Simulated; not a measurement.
# BaAu$_{5}$: computed properties

The calculation used DFT PBE, scalar-relativistic, plane waves, PAW.

Plane waves to 420 eV, a k mesh through Γ of 9×9×8 on the computed 6-atom cell and Gaussian smearing (0.10 eV); no spin polarisation.

The structure is relaxed at this level of theory with its symmetry kept. Whether it is the stable form of this composition wasn't checked.

```yaml
crystal:
  lattice:
    - [5.85371, 0.00000, 0.00000]
    - [-2.92686, 5.06946, 0.00000]
    - [0.00000, 0.00000, 4.60785]
  atoms:
    - { symbol: Ba, position: [0.00000, 0.00000, 0.00000] }
    - { symbol: Au, position: [0.33333, 0.66667, 0.00000] }
    - { symbol: Au, position: [0.66667, 0.33333, 0.00000] }
    - { symbol: Au, position: [0.50000, 0.00000, 0.50000] }
    - { symbol: Au, position: [0.50000, 0.50000, 0.50000] }
    - { symbol: Au, position: [0.00000, 0.50000, 0.50000] }
```

| Quantity | Value |
| --- | --- |
| Space group | P6/mmm (No. 191) |
| Volume per atom | 22.79 Å³ |
| Formation energy from the elements' standard states (uncorrected) | -0.460 eV/atom |
| Kohn–Sham band gap | none (metal) |
| Density of states at the Fermi level | 3.18 states/eV per cell |
| Bulk modulus | 77 GPa |
| Its pressure derivative | 6.8 |
| Bader charges (e) | Ba (1 in the cell) 1.38, Au (2 in the cell) -0.30, Au (3 in the cell) -0.26 |

Spin-orbit coupling is left out, which matters for the bands of heavy elements.

Time and hardware: 10 of the runs behind this took 3.5 s to 3.8 min of wall time each (median 1.8 min), on one thread of Intel Xeon Platinum 8375C (Ice Lake), where recorded. Among them: PBE fixed-volume relaxation (6 runs), 73 s to 2.4 min each; PBE single point, 2.8 min; PBE cell relaxation, 3.8 min. The times give a sense of scale, and aren't a controlled comparison. Some hosts were shared, so the times are rough. The program was a development build.
